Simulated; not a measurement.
Input and command of a calculation (plane waves; scalar-relativistic PAW potentials unless the input names others):

```yaml
crystal:
  lattice:
    - [4.855835504, 0.0, 0.0]
    - [0.0, 4.855835504, 0.0]
    - [0.0, 0.0, 4.855835504]
  atoms:
    - { symbol: Cs, position: [0.5, 0.5, 0.5] }
    - { symbol: Pb, position: [0.0, 0.0, 0.0] }
    - { symbol: F, position: [0.5, 0.0, 0.0] }
    - { symbol: F, position: [0.0, 0.5, 0.0] }
    - { symbol: F, position: [0.0, 0.0, 0.5] }
basis:
  ecutwfc: 420
kpoints:
  mp_grids: { grid: [6, 6, 6] }
hamiltonian:
  xc: pbe
scf:
  occupations: { method: gaussian, width: 0.02 }
  max_iter: 50
output:
  forces: true
  eigenvalues: true
  stress: true
```

```bash
dft run input.yaml --threads 1 --pin off --max-ram 2560MiB --backend cpu --events-out ev --progress --plain --runs-dir out
```

**Question.** What will the program do with this input?

**Answer.** The program refuses it, because of a misspelt key (the key kpoints.mp_grid typed as mp_grids). With the key spelt rightly it is accepted.

Abridged log:
```
Error: YAML parse error: error: line 15 column 3: unknown field `mp_grids`, expected one of mp_grid, list, band_path, initial_grid, further_shifts
  --> <input>:15:3
   |
13 |   ecutwfc: 420
14 | kpoints:
15 |   mp_grids: { grid: [6, 6, 6] }
   |   ^ unknown field `mp_grids`, expected one of mp_grid, list, band_path, initial_grid, further_shifts
16 | hamiltonian:
17 |   xc: pbe
   |
```